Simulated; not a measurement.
Runs of the program on VSe2. The structure is trigonal, space group P-3m1 (No. 164). The conventional cell has a = 3.355 Å, b = 3.355 Å, c = 6.134 Å, α = 90.00°, β = 90.00°, γ = 120.00°. Se (site symmetry 3m) is surrounded by 3 V at 2.47 Å. Around V (site symmetry -3m) lie 6 Se at 2.47 Å.

```tsv
smearing	gap on the mesh (eV)	pressure (GPa)	moment (μB)	largest force (eV/Å)
gaussian 0.016 eV	none	2.9	0.71	0.36
gaussian 0.018 eV	none	2.9	0.71	0.36
gaussian 0.022 eV	none	3.0	0.72	0.36
gaussian 0.019 eV	none	2.9	0.71	0.36
gaussian 0.017 eV	none	2.9	0.71	0.36
gaussian 0.021 eV	none	3.0	0.71	0.36
gaussian 0.014 eV	none	2.9	(a)	0.36
gaussian 0.02 eV	none	2.9	0.71	0.36
```

Alike in all rows: task single point; level PBE; potentials or basis built-in PAW; spin collinear, ferromagnetic start; cell as given; k mesh 9 × 9 × 5; cutoff (eV) 420.

Problem. Fill in the values left out.

Solution. (a) 0.70.

Caveats: this functional lacks dispersion, which binds the layers, so the pressure and a relaxed spacing across them are unreliable.

A k mesh can miss the band edges, and the runs leave out spin-orbit coupling on Se.

A gap of «none» marks a metal or a gap under the smearing width.

Cost: 8 timed runs behind this (PBE single point; inputs of 3 atoms) needed 4.1 to 4.9 s of wall time each (median 4.2 s), on 2 threads of Intel Xeon Platinum 8488C (Sapphire Rapids). The hosts were shared, so the times are rough. The program was a development build.
